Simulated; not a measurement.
A plane-wave DFT run (scalar-relativistic PAW potentials unless the input names others): input and command.

```yaml
crystal:
  lattice:
    - [1.6600684646, 0.9584409749, 6.859786385]
    - [-1.6600684646, 0.9584409749, 6.859786385]
    - [0.0, -1.9168819498, 6.859786385]
  atoms:
    - { symbol: Mo, position: [0.66675996, 0.66675996, 0.66675996] }
    - { symbol: Se, position: [0.41384459, 0.41384459, 0.41384459] }
    - { symbol: Se, position: [0.25306245, 0.25306245, 0.25306245] }
  symmetry: { detect: false }
basis:
  ecutwfc: 420
kpoints:
  mp_grid: { grid: [12, 12, 12] }
hamiltonian:
  xc: pbe
scf:
  occupations: { method: gaussian, width: 0.02 }
  lower_state_search: "off"
output:
  forces: true
  eigenvalues: true
  stress: true
relax:
  adjacent_minimum: "off"
  f_tol: 0.01
  max_steps: 80
  cell: { stress_tol: 0.05 }
```

```bash
dft run input.yaml --threads 4 --pin off --max-ram 8192MiB --backend cpu --events-out ev --progress --plain --runs-dir out
```

Abridged log:
```
Basis set: ecut = 420 eV, 1289 PW (Γ), FFT grids on a1−a3, a2−a3, a3, exchange–correlation on 48×48×96 points (8 copies of the dense FFT grid, shifted against one another)
Bands: 28, of which v1, the nominal top of the filled ones, is band 23 counted from 1 (22 counted from 0)
Symmetry: 1 space group operations
k-points: 868 of 1728 (time reversal used)
SCF iter   1: F=—  HF=-15896.208419 eV  |F-HF|=—  |Δ(HF+E_count)|=         —  Δρ=4.60e-3  dr2=3.73e-3  ethr=1.77e-3  ⟨swp⟩=6.5  Hψ=98966  notcnv=0
SCF iter   2: F=—  HF=-15896.213369 eV  |F-HF|=—  |Δ(HF+E_count)|=   4.95e-3  Δρ=2.66e-3  dr2=1.37e-3  ethr=8.11e-6  ⟨swp⟩=2.0  Hψ=42961  notcnv=0  defer=868
SCF iter   3: F=—  HF=-15896.215571 eV  |F-HF|=—  |Δ(HF+E_count)|=   2.20e-3  Δρ=2.75e-4  dr2=1.01e-4  ethr=2.97e-6  ⟨swp⟩=2.0  Hψ=34720  notcnv=0  defer=868
SCF iter   4: F=—  HF=-15896.215565 eV  |F-HF|=—  |Δ(HF+E_count)|=   5.31e-6  Δρ=1.46e-4  dr2=2.41e-5  ethr=2.20e-7  ⟨swp⟩=2.5  Hψ=41584  notcnv=0  defer=868
SCF iter   5: F=—  HF=-15896.215591 eV  |F-HF|=—  |Δ(HF+E_count)|=   2.56e-5  Δρ=6.72e-5  dr2=4.95e-6  ethr=5.24e-8  ⟨swp⟩=2.0  Hψ=27669  notcnv=0  defer=868
SCF iter   6: F=—  HF=-15896.215594 eV  |F-HF|=—  |Δ(HF+E_count)|=   3.39e-6  Δρ=2.45e-5  dr2=1.33e-6  ethr=1.08e-8  ⟨swp⟩=2.0  Hψ=35046  notcnv=0  defer=868
SCF iter   7: F=—  HF=-15896.215594 eV  |F-HF|=—  |Δ(HF+E_count)|=   1.68e-7  Δρ=1.21e-5  dr2=2.37e-7  ethr=2.89e-9  ⟨swp⟩=2.0  Hψ=40454  notcnv=0  defer=868
SCF iter   8: F=-15896.215594 eV  HF=-15896.215594 eV  |F-HF|=1.76e-10  |Δ(HF+E_count)|=   1.05e-7  Δρ=3.02e-6  dr2=7.79e-9  ethr=2.17e-10  ⟨swp⟩=9.0  Hψ=101528  notcnv=0
SCF 1 converged in 8 iterations: F = -15896.215594 eV  dr2 = 7.79e-9
relax step   1: F+E_penalty+E_count = -15896.21559446 eV  Δ(F+E_penalty+E_count) = +0.000e0 eV  max|allowed force component| = 3.192e-1 eV/Å  Δτ_max = 0.0000 Å  P = +1.370 GPa  Ω = 65.487 Å³  (8 SCF iters, dr2 threshold 1.00e-7 eV, accepted)
Crystal: 3 atoms, lattice volume = 66.562 Å³
Basis set: ecut = 420 eV, 1343 PW (Γ), FFT grids on a1−a3, a2−a3, a3, exchange–correlation on 48×48×96 points (8 copies of the dense FFT grid, shifted against one another)
Initial density: handed on by an earlier stage of this run
Initial wavefunctions: those handed on with the density
   ...
SCF iter   1: F=—  HF=-15896.220327 eV  |F-HF|=—  |Δ(HF+E_count)|=         —  Δρ=9.84e-4  dr2=1.90e-5  ethr=1.30e-7  ⟨swp⟩=4.0  Hψ=168313  notcnv=0
SCF iter   2: F=—  HF=-15896.228495 eV  |F-HF|=—  |Δ(HF+E_count)|=   8.17e-3  Δρ=4.99e-4  dr2=5.27e-6  ethr=4.14e-8  ⟨swp⟩=3.0  Hψ=41337  notcnv=0
SCF iter   3: F=—  HF=-15896.232014 eV  |F-HF|=—  |Δ(HF+E_count)|=   3.52e-3  Δρ=1.14e-4  dr2=2.54e-6  ethr=1.14e-8  ⟨swp⟩=2.3  Hψ=36766  notcnv=0
SCF iter   4: F=—  HF=-15896.232208 eV  |F-HF|=—  |Δ(HF+E_count)|=   1.94e-4  Δρ=1.26e-5  dr2=9.06e-8  ethr=5.53e-9  ⟨swp⟩=2.0  Hψ=30431  notcnv=0
SCF iter   5: F=—  HF=-15896.232210 eV  |F-HF|=—  |Δ(HF+E_count)|=   1.93e-6  Δρ=3.06e-6  dr2=1.18e-8  ethr=1.97e-10  ⟨swp⟩=2.0  Hψ=30227  notcnv=0
SCF iter   6: F=—  HF=-15896.232210 eV  |F-HF|=—  |Δ(HF+E_count)|=   4.72e-8  Δρ=6.09e-7  dr2=7.21e-10  ethr=2.56e-11  ⟨swp⟩=2.1  Hψ=32167  notcnv=0
SCF iter   7: F=—  HF=-15896.232210 eV  |F-HF|=—  |Δ(HF+E_count)|=  1.15e-10  Δρ=2.70e-7  dr2=1.05e-10  ethr=1.57e-12  ⟨swp⟩=2.0  Hψ=43393  notcnv=0
SCF iter   8: F=-15896.232210 eV  HF=-15896.232210 eV  |F-HF|=2.00e-11  |Δ(HF+E_count)|=  1.78e-10  Δρ=1.17e-7  dr2=1.66e-11  ethr=1.00e-12  ⟨swp⟩=7.0  Hψ=117044  notcnv=0
SCF 9 converged in 8 iterations: F = -15896.232210 eV  dr2 = 1.66e-11
WARN: the relaxation ended near the 6 symmetry operations of its rattled start. A stable structure does so, and so can a saddle point along a move or strain that wasn't checked. `relax.random_displacement` or `relax.escape_saddle: true` tries the moves, and a distorted `crystal.lattice` a strain
SCF converged after 8 iterations
Free energy (F): -15896.232210 eV
Harris-Foulkes:  -15896.232210 eV  (|F-HF|=2.00e-11)
Internal energy: -15896.232210 eV  (E = F + TS)
E sigma→0 (E₀):  -15896.232210 eV
Fermi energy:    10.074860 eV
--- Forces (eV/Å), atoms counted from 1 ---
  atom   1  Mo    -0.00005971     0.00054644    -0.00003907
  atom   2  Se    -0.00007219    -0.00030851    -0.00474735
  atom   3  Se     0.00013190    -0.00023793     0.00478630
--- Stress (GPa, compression-positive) ---
       -0.008454      -0.000482      -0.000955
       -0.000482      -0.016666      -0.000166
       -0.000955      -0.000166       0.004122
  P = ⅓ Tr σ = -0.0070 GPa (-0.070 kbar)
--- Relaxed structure (8 steps of the walk, 8 accepted, 1 SCFs on fresh bases) ---
  F+E_penalty+E_count = -15896.23221013 eV   max|allowed force component| = 4.786e-3 eV/Å   (the final SCF, on the basis selected at the relaxed cell)
  cell:  # Å, volume = 71.6701 Å³
    - [1.66128602, 0.95833878, 7.50406103]
    - [-1.65951313, 0.95832444, 7.50363399]
    - [0.00087402, -1.91779777, 7.50400603]
  atoms:
    - { symbol: Mo, position: [0.66713887, 0.66744841, 0.66603342] }
    - { symbol: Se, position: [0.40785846, 0.40841074, 0.40674790] }
    - { symbol: Se, position: [0.25976555, 0.25984054, 0.25860423] }
```

Apart from outputs and empty bands, the input differs from a reference run on usual settings in scf.lower_state_search: not typed → "off"; crystal.symmetry: not typed → {"detect": false}. The reference, at the same start, ended its own course with a relaxed volume of 23.89 Å³/atom, pressure 0.02 GPa, largest force 0.000 eV/Å, gap on the mesh 1.44 eV. This run converged in 68 SCF iterations over all its steps (reference: 68) with an energy at zero smearing within 0.01 meV/atom of the reference's, a relaxed volume of 23.89 Å³/atom, pressure -0.01 GPa, largest force 0.005 eV/Å, gap on the mesh 1.44 eV.

The run took 5.3 min on 4 threads of AMD EPYC 7R43 64-Core Processor (Zen 3) (shared host), peak memory 1.6 GiB.